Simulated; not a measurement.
**ScF$_{3}$: frozen-core PAW against all-electron methods**

```yaml
crystal:
  lattice:
    - [4.01245, 0.00000, 0.00000]
    - [0.00000, 4.01245, 0.00000]
    - [0.00000, 0.00000, 4.01245]
  atoms:
    - { symbol: Sc, position: [0.00000, 0.00000, 0.00000] }
    - { symbol: F, position: [0.50000, 0.00000, 0.00000] }
    - { symbol: F, position: [0.00000, 0.50000, 0.00000] }
    - { symbol: F, position: [0.00000, 0.00000, 0.50000] }
```

Atom numbers follow the list: Sc1, F2, F3, F4.

The structure is an experimental refinement, used without relaxation.

All numbers are computed: DFT, PBE, PAW with the program's default frozen-core files, scalar-relativistic; DFT, PBE, all-electron LAPW, scalar-relativistic.

For PAW: a Γ-centred 6×6×6 k mesh, Fermi–Dirac smearing of 0.02 eV, cutoff 420 eV, no spin polarisation. LAPW targets a basis error of 1 meV/atom. The runs share mesh, smearing and spin set-up. Plane-wave (PAW) pressures include the program's estimate of the Pulay term.

Stress and pressure are positive in compression.

Levels count from the top of the valence band.

PAW results:

```json
{"quantity": "pressure (GPa)", "PAW": "3.66"}
{"quantity": "band gap (eV)", "PAW": "6.345"}
{"quantity": "highest filled level at Γ (eV)", "PAW": "-0.524"}
{"quantity": "lowest empty level at Γ (eV)", "PAW": "6.345"}
{"quantity": "highest filled level at X (eV)", "PAW": "-0.533"}
{"quantity": "lowest empty level at X (eV)", "PAW": "6.383"}
```

Question: What does all-electron LAPW give for the same quantities?

Answer: 
```csv
quantity,LAPW
pressure (GPa),3.68
band gap (eV),6.343
highest filled level at Γ (eV),-0.525
lowest empty level at Γ (eV),6.343
highest filled level at X (eV),-0.535
lowest empty level at X (eV),6.381
```

Time and hardware: of two timed runs behind this (inputs of 4 atoms), the shorter took 26 s of wall time and the longer 40 s, on one thread of Arm Neoverse V1. Launch command: `dft run input.yaml --threads 1 --pin off --max-ram 4096MiB --backend cpu --events-out ev --progress --plain --runs-dir out`. The hosts were shared, and the program was a development build.
